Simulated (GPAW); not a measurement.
# HgSe (F-43m) in GPAW: further runs

The runs below take HgSe through band structure, equation of state, with optB88-vdW, PBE+D3.

All numbers are computed with GPAW 26.7.0; they aren't measurements. Logs are shortened: lines on timing, memory, paths and dates and some standing lists are left out, and cuts for length are marked. The log counts tension as positive stress, the text compression.

**Measured values to compare with.**

“The pseudo-binary mercury chalcogenide alloy HgSe0.7S0.3 at high pressure: a mechanism of the zinc blende/cinnabar reconstructive phase transition”, 2002, arxiv:cond-mat/0209548 quotes, for a bulk crystal of HgSe: bulk modulus 51.6 ± 0.2 GPa.

The runs below are set against these values where they give the same quantity.

## 1. The structure

It takes space group F-43m (No. 216, cubic). Conventional cell: a = 6.078 Å, b = 6.078 Å, c = 6.078 Å, α = 90.00°, β = 90.00°, γ = 90.00°. Around Hg (site symmetry -43m) lie 4 Se at 2.63 Å. Se (site symmetry -43m) is surrounded by 4 Hg at 2.63 Å.

## 2. Band structure, optB88-vdW, spin-orbit coupling, no magnetisation

File run.py:

```python
import numpy as np
from ase.dft.bandgap import bandgap
from ase.io import write
from ase.spacegroup import crystal
from gpaw import GPAW, PW
from gpaw.spinorbit import soc_eigenstates

# Hg 4a
# Se 4c
atoms = crystal(['Hg', 'Se'],
                basis=[[0.0, 0.0, 0.0],
                       [0.25, 0.25, 0.25]],
                spacegroup=216, setting=1,  # F-43m
                cellpar=[6.078, 6.078, 6.078, 90.0, 90.0, 90.0],
                primitive_cell=True)

calc = GPAW(mode=PW(600),
            xc={'name': 'optB88-vdW', 'backend': 'libvdwxc'},
            kpts={'size': (6, 6, 6), 'gamma': True},
            occupations={'name': 'fermi-dirac', 'width': 0.05},
            nbands=18,
            convergence={'density': 1e-05, 'energy': 1e-05},
            maxiter=150,
            legacy_gpaw=True,
            txt='gpaw.txt')
atoms.calc = calc
energy = atoms.get_potential_energy()
forces = atoms.get_forces()
calc.write('gs.gpw')
write('result.traj', atoms)
print(f'Energy: {energy:.6f} eV')
print('Forces (eV/A):')
print(forces.round(4))
print('Fermi level:', round(calc.get_fermi_level(), 4), 'eV')
print(f'Gap: {bandgap(calc)[0]:.4f} eV, direct: {bandgap(calc, direct=True)[0]:.4f} eV')

path = atoms.cell.bandpath('GXWKGLUWLK,UX', npoints=80, eps=1e-4)
bs_calc = calc.fixed_density(kpts=path, symmetry='off', nbands=30,
                             convergence={'bands': 'CBM+6.0', 'eigenstates': 1e-6}, txt='bands.txt')
bs = bs_calc.band_structure()
bs.write('bs.json')
print(f'Gap on the path: {bandgap(bs_calc)[0]:.4f} eV')

soc = soc_eigenstates(bs_calc, theta=0, phi=0)
np.savetxt('soc_bands.dat', soc.eigenvalues(), fmt='%.4f')
mesh = soc_eigenstates('gs.gpw', theta=0, phi=0)
np.savetxt('soc_mesh.dat', mesh.eigenvalues(), fmt='%.4f')
print('Fermi level with spin-orbit coupling:', round(mesh.fermi_level, 4), 'eV')
```

Potentials or basis: GPAW PAW data sets (gpaw-data 1.2.1), pw.

Launch:

```sh
$ OMP_NUM_THREADS=1 python run.py
```

gpaw.txt:

```text
___ ___ ___ _ _ _
 |   |   |_  | | | |
 | | | | | . | | | |
 |__ |  _|___|_____|  26.7.0
 |___|_|

Input parameters:
  convergence: {density: 1e-05,
                energy: 1e-05}
  kpts: {gamma: True,
         size: (6, 6, 6)}
  maxiter: 150
  mode: {ecut: 600.0,
         name: pw}
  nbands: 18
  occupations: {name: fermi-dirac,
                width: 0.05}
  xc: {backend: libvdwxc,
       name: optB88-vdW}

System changes: positions, numbers, cell, pbc, initial_charges, initial_magmoms

Initialize ...

species:
  Hg:
    name:    Mercury
    Z:       80.0
    valence: 18
    core:    62
    charge:  0.0  # [|e|]
    compensation charges:
      type: gauss
      rc: 0.41  # [Å]
      lmax: 2
    cutoffs:
      filter: 2.17  # [Å]
      core: 2.06  # [Å]
    projectors
    | kind |    occ | energy [eV] | rcut [Å] |
    |------|--------|-------------|----------|
    |   6s |  2.000 |      -6.783 |    1.307 |
    |   5p |  6.000 |     -66.572 |    1.291 |
    |   6p |  0.000 |      -1.056 |    1.291 |
    |   5d | 10.000 |      -9.891 |    1.302 |
    |    s |        |      20.429 |    1.307 |
    |    d |        |      17.320 |    1.302 |

    Using partial waves for Hg as LCAO basis

  Se:
    name:    Selenium
    Z:       34.0
    valence: 6
    core:    28
    charge:  0.0  # [|e|]
    compensation charges:
      type: gauss
      rc: 0.27  # [Å]
      lmax: 2
    cutoffs:
      filter: 1.77  # [Å]
      core: 2.67  # [Å]
    projectors
    | kind |    occ | energy [eV] | rcut [Å] |
    |------|--------|-------------|----------|
    |   4s |  2.000 |     -17.277 |    0.847 |
    |   4p |  4.000 |      -6.512 |    1.005 |
    |    s |        |       9.935 |    0.847 |
    |    p |        |      20.699 |    1.005 |
    |    d |        |       0.000 |    0.847 |

    Using partial waves for Se as LCAO basis

Reference energy: -599259.310858  # eV

Spin-paired calculation

Convergence criteria:
 Maximum [total energy] change in last 3 cyles: 1e-05 eV / valence electron
 Maximum integral of absolute [dens]ity change: 1e-05 electrons / valence electron
 Maximum integral of absolute [eigenst]ate change: 4e-08 eV^2 / valence electron
 Maximum number of scf [iter]ations: 150
 (Square brackets indicate name in SCF output, whereas a 'c' in
 the SCF output indicates the quantity has converged.)

Symmetries present (total): 24

  ( 1  0  0)  ( 1  0  0)  ( 1  0 -1)  ( 1  0 -1)  ( 1 -1  0)  ( 1 -1  0)
  ( 0  1  0)  ( 0  0  1)  ( 0  1 -1)  ( 0  0 -1)  ( 0 -1  1)  ( 0 -1  0)
  ( 0  0  1)  ( 0  1  0)  ( 0  0 -1)  ( 0  1 -1)  ( 0 -1  0)  ( 0 -1  1)

  ( 0  1  0)  ( 0  1  0)  ( 0  1 -1)  ( 0  1 -1)  ( 0  0  1)  ( 0  0  1)
  ( 1  0  0)  ( 0  0  1)  ( 1  0 -1)  ( 0  0 -1)  ( 1  0  0)  ( 0  1  0)
  ( 0  0  1)  ( 1  0  0)  ( 0  0 -1)  ( 1  0 -1)  ( 0  1  0)  ( 1  0  0)

  ( 0  0 -1)  ( 0  0 -1)  ( 0 -1  1)  ( 0 -1  1)  ( 0 -1  0)  ( 0 -1  0)
  ( 1  0 -1)  ( 0  1 -1)  ( 1 -1  0)  ( 0 -1  0)  ( 1 -1  0)  ( 0 -1  1)
  ( 0  1 -1)  ( 1  0 -1)  ( 0 -1  0)  ( 1 -1  0)  ( 0 -1  1)  ( 1 -1  0)

  (-1  1  0)  (-1  1  0)  (-1  0  1)  (-1  0  1)  (-1  0  0)  (-1  0  0)
  (-1  0  1)  (-1  0  0)  (-1  1  0)  (-1  0  0)  (-1  1  0)  (-1  0  1)
  (-1  0  0)  (-1  0  1)  (-1  0  0)  (-1  1  0)  (-1  0  1)  (-1  1  0)

216 k-points: 6 x 6 x 6 Monkhorst-Pack grid + [1/12,1/12,1/12]
16 k-points in the irreducible part of the Brillouin zone
       k-points in crystal coordinates                weights
   0:     0.00000000    0.00000000    0.00000000          1/216
   1:     0.16666667    0.16666667    0.00000000          6/216
   2:     0.16666667    0.16666667    0.16666667          8/216
   3:     0.33333333    0.16666667    0.16666667         12/216
   4:     0.33333333    0.33333333   -0.33333333         12/216
   5:     0.33333333    0.33333333    0.00000000          6/216
   6:     0.33333333    0.33333333    0.16666667         24/216
   7:     0.33333333    0.33333333    0.33333333          8/216
   8:     0.50000000    0.33333333   -0.33333333         24/216
   9:     0.50000000    0.33333333   -0.16666667         12/216
          ...
  15:     0.50000000    0.50000000    0.50000000          4/216

Wave functions: Plane wave expansion
  Cutoff energy: 600.000 eV
  Number of coefficients (min, max): 1862, 1895
  Pulay-stress correction: 0.000000 eV/Ang^3 (de/decut=0.000000)
  Using FFTW library
  ScaLapack parameters: grid=1x1, blocksize=None
  Wavefunction extrapolation:
    Improved wavefunction reuse through dual PAW basis

Occupation numbers: Fermi-Dirac:
  width: 0.0500  # eV

Eigensolver
   Davidson(niter=2)

Densities:
  Coarse grid: 25*25*25 grid
  Fine grid: 50*50*50 grid
  Total Charge: 0.000000

Density mixing:
  Method: separate
  Backend: msr1
  Linear mixing parameter: 0.05
  old densities: 10
  Width of damping distribution: 1.1
  Damping of long wavelength oscillations: 20

Hamiltonian:
  XC and Coulomb potentials evaluated on a 50*50*50 grid
  Using the optB88 Exchange-Correlation functional
  External potential:
    NoExternalPotential

XC parameters: optB88 with libvdwxc
  Mode: serial
  Semilocal: GGA_X_OPTB88_VDW+LDA_C_PW with 2 nearest neighbor stencil
  Corresponding non-local functional: vdW-DF
  Local blocksize: 50 x 50 x 50
  PAW datasets: PBE

Number of atoms: 2
Number of atomic orbitals: 16
Number of bands in calculation: 18
Number of valence electrons: 24
Bands to converge: occupied

... initialized

Initializing position-dependent things.

Density initialized from atomic densities
Creating initial wave functions:
  16 bands from LCAO basis set
  2 bands from random numbers

            Se

       Hg

Atomic positions and initial magnetic moments

Positions:
   0 Hg     0.000000    0.000000    0.000000    ( 0.0000,  0.0000,  0.0000)
   1 Se     1.519500    1.519500    1.519500    ( 0.0000,  0.0000,  0.0000)

Unit cell:
           periodic     x           y           z      points  spacing
  1. axis:    yes    0.000000    3.039000    3.039000    25     0.1404
  2. axis:    yes    3.039000    0.000000    3.039000    25     0.1404
  3. axis:    yes    3.039000    3.039000    0.000000    25     0.1404

  Lengths:   4.297795   4.297795   4.297795
  Angles:   60.000000  60.000000  60.000000

Effective grid spacing dv^(1/3) = 0.1532

iter:   1   -83.545601
iter:   2   -83.499191   -1.38  -1.32
iter:   3   -83.392317   -1.45  -1.36
iter:   4   -83.392153   -2.34  -1.99
iter:   5   -83.394026   -3.08  -2.39
iter:   6   -83.394009   -4.32  -3.12
iter:   7   -83.393962c  -4.85  -3.53
iter:   8   -83.393960c  -6.07  -3.66
iter:   9   -83.393960c  -6.79  -4.62
iter:  10   -83.393960c  -7.31  -4.91
iter:  11   -83.393960c  -8.03c -5.50c

Converged after 11 iterations.

Dipole moment: (-3.369018, -3.369018, -3.369018) |e|*Ang

Energy contributions relative to reference atoms: (reference = -599259.310858)

Kinetic:        +47.365439
Potential:      -40.588201
External:        +0.000000
XC:             -87.721082
Entropy (-ST):   -0.001001
Local:           -2.449615
SIC:             +0.000000
--------------------------
Free energy:    -83.394461
Extrapolated:   -83.393960

Non-local optB88 correlation energy: 1.811670
Semilocal GGA_X_OPTB88_VDW+LDA_C_PW energy: -146.316412
(Not including atomic contributions)
Showing only first 2 kpts
 Kpt  Band  Eigenvalues  Occupancy
  0    10      4.32915    1.35973
  0    11      4.32915    1.35973
  0    12      4.32915    1.35973
  0    13      9.86980    0.00000

  1    10      3.65549    2.00000
  1    11      3.65549    2.00000
  1    12      5.85881    0.00000
  1    13      8.59248    0.00000

Fermi level: 4.36681

No gap
No difference between direct/indirect transitions

Forces in eV/Ang:
  0 Hg   -0.00000    0.00000   -0.00000
  1 Se    0.00000   -0.00000   -0.00000

Writing to gs.gpw (mode='')
```

stdout:

```text
Energy: -83.393960 eV
Forces (eV/A):
[[-0.  0. -0.]
 [ 0. -0. -0.]]
Fermi level: 4.3668 eV
Gap: 0.0000 eV, direct: 0.0000 eV
Gap on the path: 0.0000 eV
Fermi level with spin-orbit coupling: 4.4584 eV
```

bands.txt:

```text
___ ___ ___ _ _ _
 |   |   |_  | | | |
 | | | | | . | | | |
 |__ |  _|___|_____|  26.7.0
 |___|_|

Input parameters:
  convergence: {bands: CBM+6.0,
                eigenstates: 1e-06}
  gpts: [25 25 25]
  kpts: {cell: Cell([[0.0, 3.0390000000000006, 3.0390000000000006], [3.0390000000000006, 0.0, 3.0390000000000006], [3.0390000000000006, 3.0390000000000006, 0.0]]),
         kpts: [[0.         0.         0.        ]
 [0.04545455 0.         0.04545455]
 [0.09090909 0.         0.09090909]
[... 205 lines left out ...]
(Not including atomic contributions)
Showing only first 2 kpts
 Kpt  Band  Eigenvalues  Occupancy
  0    10      4.32916    1.35966
  0    11      4.32916    1.35966
  0    12      4.32916    1.35966
  0    13      9.86980    0.00000

  1    10      4.26932    1.75087
  1    11      4.26932    1.75087
  1    12      4.57472    0.03079
  1    13      9.70516    0.00000

Fermi level: 4.36681

No gap
No difference between direct/indirect transitions
```

Run time: 48 s. Hardware: 1 thread of Arm Neoverse V1, shared host; peak memory 0.35 GiB.

Results:

- Free energy: -83.3945 eV
- Band gap along the path: none (metal or under the smearing width)

Levels at the corners of the path, in eV from the Fermi level:
```
point  band 21  band 22  band 23  band 24  band 25  band 26  band 27  band 28
    Γ    -0.26    -0.26    -0.01    -0.01    -0.01    -0.01     4.44     4.44
    X    -2.42    -2.42    -2.37    -2.37     2.73     2.73     2.84     2.84
    W    -3.01    -2.67    -2.58    -2.44     3.49     3.70     4.90     5.00
    K    -3.10    -2.88    -2.01    -1.92     2.82     2.90     4.34     4.35
    Γ    -0.26    -0.26    -0.01    -0.01    -0.01    -0.01     4.44     4.44
    L    -1.18    -1.18    -0.95    -0.95     1.05     1.05     5.81     5.81
    U    -3.10    -2.88    -2.01    -1.92     2.82     2.90     4.34     4.35
    W    -3.01    -2.67    -2.58    -2.44     3.49     3.70     4.90     5.00
    L    -1.18    -1.18    -0.95    -0.95     1.05     1.05     5.81     5.81
    K    -3.10    -2.88    -2.01    -1.92     2.82     2.90     4.34     4.35
    U    -3.10    -2.88    -2.01    -1.92     2.82     2.90     4.34     4.35
    X    -2.42    -2.42    -2.37    -2.37     2.73     2.73     2.84     2.84
```

Caveat: spin-orbit coupling was added after a scalar SCF, so levels and gaps hold it while energy, forces, pressure and moments don't; this program's spin-orbit splittings come out too wide for heavy elements; the PAW data sets were made with another functional, which shifts forces and pressure a little.

(Continued in part 2 of 2.)
